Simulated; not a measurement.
Starting structure, 1 H2 a cell, upright, over a top H site (TaN, Fm-3m (No. 225), (1 0 0) face):

```yaml
crystal:
  lattice:
    - [6.20149, 0.00000, 0.00000]
    - [0.00000, 6.20149, 0.00000]
    - [0.00000, 0.00000, 26.05754]
  atoms:
    - { symbol: Ta, position: [0.50000, 0.50000, 0.30701] }
    - { symbol: Ta, position: [0.50000, 0.00000, 0.30701] }
    - { symbol: Ta, position: [0.00000, 0.50000, 0.30701] }
    - { symbol: Ta, position: [0.00000, 0.00000, 0.30701] }
    - { symbol: N, position: [0.25000, 0.25000, 0.30701] }
    - { symbol: N, position: [0.25000, 0.75000, 0.30701] }
    - { symbol: N, position: [0.75000, 0.25000, 0.30701] }
    - { symbol: N, position: [0.75000, 0.75000, 0.30701] }
    - { symbol: Ta, position: [0.75000, 0.75000, 0.39116] }
    - { symbol: Ta, position: [0.75000, 0.25000, 0.39116] }
    - { symbol: Ta, position: [0.25000, 0.75000, 0.39116] }
    - { symbol: Ta, position: [0.25000, 0.25000, 0.39116] }
    - { symbol: N, position: [0.50000, 0.50000, 0.39116] }
    - { symbol: N, position: [0.50000, 0.00000, 0.39116] }
    - { symbol: N, position: [0.00000, 0.50000, 0.39116] }
    - { symbol: N, position: [0.00000, 0.00000, 0.39116] }
    - { symbol: Ta, position: [0.00000, 0.00000, 0.47944] }
    - { symbol: Ta, position: [0.00000, 0.50000, 0.47944] }
    - { symbol: Ta, position: [0.50000, 0.00000, 0.47944] }
    - { symbol: Ta, position: [0.50000, 0.50000, 0.47944] }
    - { symbol: N, position: [0.75000, 0.75000, 0.49578] }
    - { symbol: N, position: [0.75000, 0.25000, 0.49578] }
    - { symbol: N, position: [0.25000, 0.75000, 0.49578] }
    - { symbol: N, position: [0.25000, 0.25000, 0.49578] }
    - { symbol: N, position: [0.00000, 0.00000, 0.55897] }
    - { symbol: N, position: [0.00000, 0.50000, 0.55897] }
    - { symbol: N, position: [0.50000, 0.00000, 0.55897] }
    - { symbol: N, position: [0.50000, 0.50000, 0.55897] }
    - { symbol: H, position: [0.90515, 0.09476, 0.58157] }
    - { symbol: H, position: [0.90515, 0.59476, 0.58157] }
    - { symbol: H, position: [0.40515, 0.09476, 0.58157] }
    - { symbol: H, position: [0.40515, 0.59476, 0.58157] }
    - { symbol: H, position: [0.09485, 0.90524, 0.58157] }
    - { symbol: H, position: [0.09485, 0.40524, 0.58157] }
    - { symbol: H, position: [0.59485, 0.90524, 0.58157] }
    - { symbol: H, position: [0.59485, 0.40524, 0.58157] }
    - { symbol: H, position: [0.75000, 0.75000, 0.53523] }
    - { symbol: H, position: [0.75000, 0.25000, 0.53523] }
    - { symbol: H, position: [0.25000, 0.75000, 0.53523] }
    - { symbol: H, position: [0.25000, 0.25000, 0.53523] }
    - { symbol: H, position: [0.40515, 0.59476, 0.67636] }
    - { symbol: H, position: [0.40515, 0.59476, 0.70514] }
```

Computed with DFT PBE+D3(BJ), scalar-relativistic, plane waves, PAW. Cutoff 420 eV; k points 3×3×1 on the computed 42-atom cell (Γ-centred); Gaussian smearing, width 0.10 eV; no spin polarisation. A dipole correction removes the field between periodic images along c.

Atoms 1, 2, 3, 4, 5, 6, 7, 8, 9, 10, 11, 12, 13, 14, 15, 16 (counted from 1) are held. The cell is fixed. Force threshold 0.04 eV/Å.

```tsv
step	E − E_final (eV)	largest force (eV/Å)
1	0.003	0.052
2	0.001	0.020
3	0.001	0.042
4	0.000	0.013
5	0.000	0.025
```

Task: What is the final structure?

Result:
```
CELL_PARAMETERS angstrom
6.20149 0.00000 0.00000
0.00000 6.20149 0.00000
0.00000 0.00000 26.05754
ATOMIC_POSITIONS crystal
Ta 0.50000 0.50000 0.30701
Ta 0.50000 0.00000 0.30701
Ta 0.00000 0.50000 0.30701
Ta 0.00000 0.00000 0.30701
N 0.25000 0.25000 0.30701
N 0.25000 0.75000 0.30701
N 0.75000 0.25000 0.30701
N 0.75000 0.75000 0.30701
Ta 0.75000 0.75000 0.39116
Ta 0.75000 0.25000 0.39116
Ta 0.25000 0.75000 0.39116
Ta 0.25000 0.25000 0.39116
N 0.50000 0.50000 0.39116
N 0.50000 0.00000 0.39116
N 0.00000 0.50000 0.39116
N 0.00000 0.00000 0.39116
Ta 0.99983 0.00017 0.47948
Ta 0.99992 0.49988 0.47947
Ta 0.50012 0.00008 0.47947
Ta 0.50025 0.49975 0.47937
N 0.75004 0.74998 0.49579
N 0.75002 0.24998 0.49596
N 0.24999 0.75001 0.49562
N 0.25002 0.24996 0.49579
N 0.00001 0.99998 0.55906
N 0.00036 0.50063 0.55901
N 0.49936 0.99963 0.55901
N 0.50027 0.49975 0.55880
H 0.90529 0.09463 0.58171
H 0.90621 0.59613 0.58160
H 0.40369 0.09359 0.58160
H 0.40452 0.59546 0.58093
H 0.09496 0.90524 0.58164
H 0.08912 0.40015 0.58164
H 0.59998 0.91100 0.58164
H 0.59446 0.40575 0.58172
H 0.74936 0.74927 0.53524
H 0.74973 0.25026 0.53540
H 0.24995 0.75006 0.53507
H 0.25072 0.25064 0.53524
H 0.40505 0.59485 0.66747
H 0.40040 0.59949 0.69628
```

The end is the local minimum or symmetric point that this start leads to. The slab is only 4.4 Å thick, so the energy isn't converged with thickness.

Spin–orbit coupling is left out, which can shift energies with elements as heavy as these.

The reference crystal is the rock-salt form of TaN, which isn't its usual structure.

Cost: 1 run of about 5.6 core-minutes, on AMD EPYC 9R45 (Zen 5) (shared hosts).